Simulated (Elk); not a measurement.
## TiCo under changes of volume

One of the cells (13.580 Å³/atom); the others are scaled copies at fixed shape and fractional positions:

```
Co Ti
1.0
     3.00589    0.00000    0.00000
     0.00000    3.00589    0.00000
     0.00000    0.00000    3.00589
Co Ti
1 1
Cartesian
  1.5029 1.5029 1.5029
  0.0000 0.0000 0.0000
```

The cell comes from a database or a generator and needn't be the stable form of this composition.

```yaml
Program: Elk 11.2.3 (patched build)
Functional: PBE
Potentials_or_basis: APW+lo converged
rgkmax: 10
k_mesh: 9 × 9 × 9
Occupations: fermi-dirac, width 0.05 eV
Spin: collinear spin, ferromagnetic start
Seed_fields_in_the_spheres: "[2.0, 1.0] a.u."
```

```csv
volume (Å³/atom),energy over the lowest point (meV/atom),moment (μB per cell)
12.515,21.60,0.68
12.781,7.49,0.73
13.047,0.00,0.77
13.580,2.12,0.83
13.846,?,?
14.112,23.91,0.86
```

**Question.** What does the run at 13.846 Å³/atom give?

**Answer.** Energy over the lowest point 10.83 meV/atom; moment 0.85 μB per cell.

Worked out: A Birch-Murnaghan fit of order 3 (a polynomial in V^(-2/3)) to the other rows has its minimum at 13.26 Å³/atom with B0 = V·E''(V) = 165 GPa and B' = 3.8. It gives 10.80 meV/atom at 13.846 Å³/atom, against the run's 10.83. A parabola through the other rows of the moment, of slope 0.0558 μB per Å³/atom there, gives 0.85 μB, against the run's 0.85.

Energies are extrapolated to zero smearing.

Caveats: no other magnetic states were tried; some core charge leaks from the spheres.

Timing: 6 timed runs behind this (PBE equation of state; inputs of 2 atoms) took 63 to 68 s of wall time each (median 65 s), on 4 threads of Arm Neoverse V2. Launch command: `OMP_NUM_THREADS=4 elk`. The hosts were shared, so the times are rough.
